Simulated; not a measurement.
Calculated with an electronic-structure code: GdB6, relaxation

The input file (plane waves):

```yaml
crystal:
  lattice:
    - [4.0695204, 0.0, 0.0]
    - [0.0, 4.0695204, 0.0]
    - [0.0, 0.0, 4.0695204]
  atoms:
    - { symbol: Gd, position: [0.0, 0.0, 0.0], spin: -0.84 }
    - { symbol: B, position: [0.207, 0.5, 0.5] }
    - { symbol: B, position: [0.5, 0.207, 0.5] }
    - { symbol: B, position: [0.793, 0.5, 0.5] }
    - { symbol: B, position: [0.5, 0.793, 0.5] }
    - { symbol: B, position: [0.5, 0.5, 0.207] }
    - { symbol: B, position: [0.5, 0.5, 0.793] }
kpoints:
  mp_grid: { grid: [6, 6, 6], shift: [0, 0, 0] }
magnetization:
  spin_polarized: true
scf:
  occupations: { method: fermi_dirac }
  lower_state_search: "off"
hamiltonian:
  pseudopotentials: { kind: paw }
  xc: pbe
basis:
  ecutwfc: 420
  fft_grid_basis: typed
relax:
  max_steps: 80
  cell: { p_target: 0.0 }
  f_tol: 0.03
output:
  forces: true
  stress: true
  eigenvalues: true
  bader: true
  populations: true
  elf: true
  write_potential: true
  volumetric_format: npy
  dos:
    e_range: [-12, 8]
    de: 0.05
    projected: { site_lists: { B: [B], Gd: [Gd] } }
checkpoint:
  read: saved_state
```

Launch command:

```bash
dft run input.yaml --threads 2 --pin off --max-ram 4096MiB --backend cpu --events-out ev --progress --plain --runs-dir out
```

Origin of the cell: a database entry, scaled a little.

The smearing width isn't typed, so it takes its default of 0.1 eV.

The saved state is a converged single point of the same cell, with its larger moments on Gd1 down.

Excerpt of the output:

```
Gd: projections on atomic orbitals take those of the free atom [Kr 4d10] 4f7 5s2 5p6 5d1 6s2, of charge +0.00 (hamiltonian.pseudopotentials.projection_atoms); the dataset's partial waves leav […]
Pseudopotentials: kind: paw
Pseudopotential: Gd, paw, valence charge 18, recommended cutoff 420 eV (normal), Gd.paw
Pseudopotential: B, paw, valence charge 3, recommended cutoff 420 eV (normal), B.paw
Functional definition: PBE
  exchange = pbe_x(kappa = kappa, mu = beta*pi^2/3)
  correlation = pbe_c(beta = beta)
Crystal: 7 atoms, lattice volume = 67.395 Å³
Basis set: ecut = 420 eV, 1357 PW (Γ), exchange–correlation on 60×60×60 points (8 copies of the dense FFT grid, shifted against one another)
Bands: 26, of which v1, the nominal top of the filled ones, is band 18 counted from 1 (17 counted from 0)
Symmetry: 48 space group operations
[… 9 lines left out …]
Starting moments: Σ|m| = 0.84 μB on 1 of 7 sites; this step starts from the density that it was given
Functional: x = pbe(κ = 0.804, μ = 0.219515), c = pbe(β = 0.066725)
SCF iter   1: F=—  HF=-10270.676309 eV  Δρ=5.11e-3  dr2=1.63e-2  dr2_m=4.44e-3  M=-6.752 μB ∫|m|=6.842 μB
SCF iter   2: F=—  HF=-10270.678015 eV  Δρ=2.72e-3  dr2=1.70e-3  dr2_m=2.06e-3  M=-6.715 μB ∫|m|=6.801 μB
SCF iter   3: F=—  HF=-10270.678262 eV  Δρ=1.03e-3  dr2=1.12e-3  dr2_m=1.42e-4  M=-6.736 μB ∫|m|=6.821 μB
SCF iter   4: F=—  HF=-10270.679220 eV  Δρ=7.57e-4  dr2=8.62e-5  dr2_m=2.16e-4  M=-6.727 μB ∫|m|=6.812 μB
SCF iter   5: F=—  HF=-10270.679314 eV  Δρ=3.77e-4  dr2=5.75e-6  dr2_m=7.32e-5  M=-6.729 μB ∫|m|=6.814 μB
SCF iter   6: F=—  HF=-10270.679374 eV  Δρ=3.60e-4  dr2=1.86e-5  dr2_m=5.29e-5  M=-6.728 μB ∫|m|=6.813 μB
SCF iter   7: F=—  HF=-10270.679396 eV  Δρ=2.11e-4  dr2=4.62e-6  dr2_m=2.05e-5  M=-6.729 μB ∫|m|=6.813 μB
SCF iter   8: F=—  HF=-10270.679406 eV  Δρ=1.17e-4  dr2=5.59e-8  dr2_m=7.84e-6  M=-6.730 μB ∫|m|=6.814 μB
SCF iter   9: F=—  HF=-10270.679419 eV  Δρ=1.48e-4  dr2=1.35e-5  dr2_m=3.98e-6  M=-6.729 μB ∫|m|=6.813 μB
SCF iter  10: F=—  HF=-10270.679419 eV  Δρ=5.14e-5  dr2=1.99e-6  dr2_m=3.67e-7  M=-6.731 μB ∫|m|=6.815 μB
SCF iter  11: F=-10270.679419 eV  HF=-10270.679419 eV  Δρ=8.94e-6  dr2=8.89e-8  dr2_m=8.07e-9  M=-6.730 μB ∫|m|=6.814 μB
relax step   1: F+E_penalty+E_count = -10270.679419 eV  Δ(F+E_penalty+E_count) = +0.000e0 eV  max|allowed force component| = 2.433e0 eV/Å  Δτ_max = 0.0000 Å  P = +8.924 GPa  Ω = 67.395 Å³  (1 […]
relax step   2: F+E_penalty+E_count = -10270.866137 eV  Δ(F+E_penalty+E_count) = -1.867e-1 eV  max|allowed force component| = 1.365e0 eV/Å  Δτ_max = 0.0135 Å  P = +5.191 GPa  Ω = 68.184 Å³  e […]
relax step   3: F+E_penalty+E_count = -10270.958726 eV  Δ(F+E_penalty+E_count) = -9.259e-2 eV  max|allowed force component| = 8.048e-2 eV/Å  Δτ_max = 0.0168 Å  P = +0.529 GPa  Ω = 69.472 Å³ […]
relax step   4: F+E_penalty+E_count = -10270.958885 eV  Δ(F+E_penalty+E_count) = -1.583e-4 eV  max|allowed force component| = 1.120e-2 eV/Å  Δτ_max = 0.0008 Å  P = -0.047 GPa  Ω = 69.685 Å³ […]
relax step   5: F+E_penalty+E_count = -10270.963837 eV  Δ(F+E_penalty+E_count) = -4.952e-3 eV  max|allowed force component| = 9.615e-3 eV/Å  Δτ_max = 0.0000 Å  P = +0.014 GPa  Ω = 69.685 Å³  stress off target by 1.43e-2 GPa […]
SCF 5 converged in 7 iterations: F = -10270.963837 eV  dr2 = 3.94e-11
basis re-selected at this cell: Δ(F+E_penalty+E_count) = -4.952e-3 eV, ΔP = +0.061 GPa vs the last step (what re-selecting the basis moved, of the pressure what is left beyond the Pulay corre […]
SCF converged after 7 iterations
Magnetization: -6.7207 μB (14.6397 up, 21.3603 down)
Absolute magnetization: 6.8219 μB (∫|ρ↑−ρ↓|, with the PAW one-centre terms)
Spin contamination: 0.0910 ħ² per cell (⟨S²⟩ above its minimum at these occupations)
Per-site moments (μB) at R_I (Å): [(-6.725195, 1.247081), (0.002458, 0.676766), (0.002458, 0.676766), (0.002458, 0.676766), (0.002458, 0.676766), (0.002458, 0.676766), (0.002458, 0.676766)]
Free energy (F): -10270.963837 eV
Harris-Foulkes:  -10270.963837 eV  (|F-HF|=3.64e-12)
Internal energy: -10270.889181 eV  (E = F + TS)
E sigma→0 (E₀):  -10270.926509 eV
Entropy (-TS):   -0.074657 eV (-10.665 meV/atom)
Fermi energy:    12.459748 eV
--- Per-component energies (eV) ---
  E_band       = 58.983870
  E_kinetic    = 699.061084
  E_local      = -2236.952282  (includes V_loc(G=0)·N_el)
  E_nonlocal   = 369.418355
  E_hartree    = 918.808805
  E_xc         = -426.935026
  E_vxc        = -482.955735  (∫ρ·V_xc dr)
  E_paw        = -6926.958244  (= ΣΔE_a)
  E_vpaw       = -127.204984  (= ΣTr[D̂ρ^β])
  E_aug_tail   = -0.000015  (compensation charges beyond the density's cutoff)
  E_ewald      = -2667.331858
  E_smearing   = -0.074657  (= −TS)
  Σ components = -10270.963837   (vs F -10270.963837, Δ=0.00e0)
--- Forces (eV/Å), atoms counted from 1 ---
  atom   1  Gd     0.000000     0.000000     0.000000
  atom   2  B     -0.009615     0.000000     0.000000
  atom   3  B      0.000000    -0.009615     0.000000
  atom   4  B      0.009615    -0.000000    -0.000000
  atom   5  B     -0.000000     0.009615    -0.000000
  atom   6  B      0.000000     0.000000    -0.009615
  atom   7  B     -0.000000    -0.000000     0.009615
  max |Σ_I F_I| component: 2.78e-17 eV/Å
--- Stress (GPa, compression-positive) ---
        0.014260      -0.000000      -0.000000
       -0.000000       0.014260      -0.000000
       -0.000000      -0.000000       0.014260
  P = ⅓ Tr σ = 0.0143 GPa (0.143 kbar)
--- Relaxed structure (4 steps of the walk, 4 accepted, 1 SCFs on fresh bases) ---
  F+E_penalty+E_count = -10270.963837 eV   max|allowed force component| = 9.615e-3 eV/Å   (the final SCF, on the basis selected at the relaxed cell)
  cell:  # Å, volume = 69.6847 Å³
    - [4.115088, 0.0, 0.0]
    - [0.0, 4.115088, 0.0]
    - [0.0, 0.0, 4.115088]
  atoms:
    - { symbol: Gd, position: [2.207e-19, 0.0, 1.217e-19] }
    - { symbol: B, position: [0.199345, 0.5, 0.5] }
    - { symbol: B, position: [0.5, 0.199345, 0.5] }
    - { symbol: B, position: [0.800655, 0.5, 0.5] }
    - { symbol: B, position: [0.5, 0.800655, 0.5] }
    - { symbol: B, position: [0.5, 0.5, 0.199345] }
    - { symbol: B, position: [0.5, 0.5, 0.800655] }
--- Löwdin populations: 7 sites ---
  site symbol       q [e]    m [muB]
     0     Gd     16.9093    -6.7787
     1      B      3.1669     0.0084
     2      B      3.1669     0.0084
     3      B      3.1669     0.0084
     4      B      3.1669     0.0084
     5      B      3.1669     0.0084
     6      B      3.1669     0.0084
  spilling = 0.002476 (of n_electrons = 36.000000)
--- Bader charges: 7 sites ---
  site symbol  charge [e]  shift [e]    m [muB]
     0     Gd      1.7276     0.0000    -6.7544
     1      B     -0.2879     0.0000     0.0056
     2      B     -0.2879     0.0000     0.0056
     3      B     -0.2879     0.0000     0.0056
     4      B     -0.2879     0.0000     0.0056
     5      B     -0.2879     0.0000     0.0056
     6      B     -0.2880     0.0000     0.0056
  estimated error of the sums over rays = 3.0e-4 e
```

Before:

Space group Pm-3m (No. 221); the run's cell has a = 4.070 Å, b = 4.070 Å, c = 4.070 Å, α = 90.00°, β = 90.00°, γ = 90.00°. Shortest distances: B–B 1.68 Å, B–Gd 3.00 Å.

After:

Space group Pm-3m (No. 221); the run's cell has a = 4.115 Å, b = 4.115 Å, c = 4.115 Å, α = 90.00°, β = 90.00°, γ = 90.00°. Shortest distances: B–B 1.64 Å, B–Gd 3.02 Å.

```
Free energy lowered by                                                                 : 40.6 meV/atom
Volume change                                                                          : 3.40 %
Final pressure                                                                         : 0.01 GPa
Relaxation steps listed                                                                : 5
Formation energy (elements under the same functional, gases as molecules, uncorrected) : -0.459 eV/atom
Gap on the mesh                                                                        : none (metal)
Site moments at the end (small spheres, which read low)                                : Gd1 -6.7 μB
Total moment                                                                           : 6.72 μB
```

Caveats: f shells without a U or exact exchange are poorly placed; no spin-orbit coupling, though heavy elements are present; the database entry stands far from equilibrium and may be faulty; the relaxation held the start's symmetry, so the end may be a saddle point.

It ran for 64 s of wall time on 2 CPU thread(s) of a shared host, from a saved density.
